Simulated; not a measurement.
# Si16PO31: the cost of one run

Program: an electronic-structure code. Level of theory: DFT, PBE, plane-wave PAW, default files, scalar-relativistic, as far as a step names no other. These are calculated values, not measurements.

## 1. Starting point

The structure is triclinic, space group P1 (No. 1). Conventional cell: a = 10.119 Å, b = 10.119 Å, c = 10.176 Å, α = 119.22°, β = 119.22°, γ = 91.04°. Si (site symmetry 1) is surrounded by 3 O at 1.55 to 1.58 Å and 1 P at 1.70 Å. Around Si (site symmetry 1) lie 4 O at 1.55 to 1.70 Å. Only part of the 48 independent sites is listed.

Coordinates:

```
Si P O
1.0
     0.00000    7.22000    7.30000
     7.09000    0.00000    7.30000
     7.09000    7.22000    0.00000
Si P O
16 1 31
Direct
  0.23300 0.23500 0.24000
  0.73300 0.73500 0.74000
  0.73500 0.23300 0.79200
  0.23500 0.73300 0.29200
  0.24000 0.79200 0.73300
  0.74000 0.29200 0.23300
  0.79200 0.74000 0.23500
  0.29200 0.24000 0.73500
  0.37350 0.36050 0.36750
  0.87350 0.86050 0.86750
  0.86050 0.37350 0.39850
  0.36050 0.87350 0.89850
  0.36750 0.39850 0.87350
  0.86750 0.89850 0.37350
  0.39850 0.86750 0.36050
  0.89850 0.36750 0.86050
  0.31100 0.28700 0.31400
  0.81100 0.78700 0.81400
  0.78700 0.31100 0.58800
  0.28700 0.81100 0.08800
  0.31400 0.58800 0.81100
  0.81400 0.08800 0.31100
  0.58800 0.81400 0.28700
  0.08800 0.31400 0.78700
  0.35550 0.33350 0.75950
  0.85550 0.83350 0.25950
  0.33350 0.85550 0.55150
  0.83350 0.35550 0.05150
  0.25950 0.55150 0.35550
  0.75950 0.05150 0.85550
  0.05150 0.25950 0.33350
  0.55150 0.75950 0.83350
  0.33850 0.75750 0.34650
  0.83850 0.25750 0.84650
  0.25750 0.33850 0.05750
  0.75750 0.83850 0.55750
  0.84650 0.55750 0.33850
  0.34650 0.05750 0.83850
  0.55750 0.34650 0.25750
  0.05750 0.84650 0.75750
  0.75950 0.36950 0.32050
  0.25950 0.86950 0.82050
  0.36950 0.25950 0.55050
  0.86950 0.75950 0.05050
  0.32050 0.05050 0.25950
  0.82050 0.55050 0.75950
  0.55050 0.32050 0.86950
  0.05050 0.82050 0.36950
```

Atom 17 of the input is the impurity.

## 2. First run, atoms as given

input.yaml reads:

```yaml
crystal:
  lattice:
    - [0.0, 7.22, 7.3]
    - [7.09, 0.0, 7.3]
    - [7.09, 7.22, 0.0]
  atoms:
    - { symbol: Si, position: [0.233, 0.235, 0.24] }
    - { symbol: Si, position: [0.733, 0.735, 0.74] }
    - { symbol: Si, position: [0.735, 0.233, 0.792] }
    - { symbol: Si, position: [0.235, 0.733, 0.292] }
    - { symbol: Si, position: [0.24, 0.792, 0.733] }
    - { symbol: Si, position: [0.74, 0.292, 0.233] }
    - { symbol: Si, position: [0.792, 0.74, 0.235] }
    - { symbol: Si, position: [0.292, 0.24, 0.735] }
    - { symbol: Si, position: [0.3735, 0.3605, 0.3675] }
    - { symbol: Si, position: [0.8735, 0.8605, 0.8675] }
    - { symbol: Si, position: [0.8605, 0.3735, 0.3985] }
    - { symbol: Si, position: [0.3605, 0.8735, 0.8985] }
    - { symbol: Si, position: [0.3675, 0.3985, 0.8735] }
    - { symbol: Si, position: [0.8675, 0.8985, 0.3735] }
    - { symbol: Si, position: [0.3985, 0.8675, 0.3605] }
    - { symbol: Si, position: [0.8985, 0.3675, 0.8605] }
    - { symbol: P, position: [0.311, 0.287, 0.314] }
    - { symbol: O, position: [0.811, 0.787, 0.814] }
    - { symbol: O, position: [0.787, 0.311, 0.588] }
    - { symbol: O, position: [0.287, 0.811, 0.088] }
    - { symbol: O, position: [0.314, 0.588, 0.811] }
    - { symbol: O, position: [0.814, 0.088, 0.311] }
    - { symbol: O, position: [0.588, 0.814, 0.287] }
    - { symbol: O, position: [0.088, 0.314, 0.787] }
    - { symbol: O, position: [0.3555, 0.3335, 0.7595] }
    - { symbol: O, position: [0.8555, 0.8335, 0.2595] }
    - { symbol: O, position: [0.3335, 0.8555, 0.5515] }
    - { symbol: O, position: [0.8335, 0.3555, 0.0515] }
    - { symbol: O, position: [0.2595, 0.5515, 0.3555] }
    - { symbol: O, position: [0.7595, 0.0515, 0.8555] }
    - { symbol: O, position: [0.0515, 0.2595, 0.3335] }
    - { symbol: O, position: [0.5515, 0.7595, 0.8335] }
    - { symbol: O, position: [0.3385, 0.7575, 0.3465] }
    - { symbol: O, position: [0.8385, 0.2575, 0.8465] }
    - { symbol: O, position: [0.2575, 0.3385, 0.0575] }
    - { symbol: O, position: [0.7575, 0.8385, 0.5575] }
    - { symbol: O, position: [0.8465, 0.5575, 0.3385] }
    - { symbol: O, position: [0.3465, 0.0575, 0.8385] }
    - { symbol: O, position: [0.5575, 0.3465, 0.2575] }
    - { symbol: O, position: [0.0575, 0.8465, 0.7575] }
    - { symbol: O, position: [0.7595, 0.3695, 0.3205] }
    - { symbol: O, position: [0.2595, 0.8695, 0.8205] }
    - { symbol: O, position: [0.3695, 0.2595, 0.5505] }
    - { symbol: O, position: [0.8695, 0.7595, 0.0505] }
    - { symbol: O, position: [0.3205, 0.0505, 0.2595] }
    - { symbol: O, position: [0.8205, 0.5505, 0.7595] }
    - { symbol: O, position: [0.5505, 0.3205, 0.8695] }
    - { symbol: O, position: [0.0505, 0.8205, 0.3695] }
total_charge: -1
kpoints:
  mp_grid: { grid: [2, 2, 2] }
scf:
  occupations: { method: fermi_dirac, width: 0.01 }
hamiltonian:
  xc: pbe
  pseudopotentials: { kind: paw }
output:
  forces: true
  stress: true
  populations: true
  efg: { quadrupole_moments_barn: { O: -0.02558 }, contact_densities: true }
```

Started as:

```console
$ dft run input.yaml --threads 1 --pin off --max-ram 3072MiB --backend cpu --events-out ev --progress --plain --runs-dir out
```

What time and memory should one allow on 1 thread of Intel Xeon 6975P-C (Granite Rapids), shared host?

About 70 s, with a peak of 1.6 GiB.
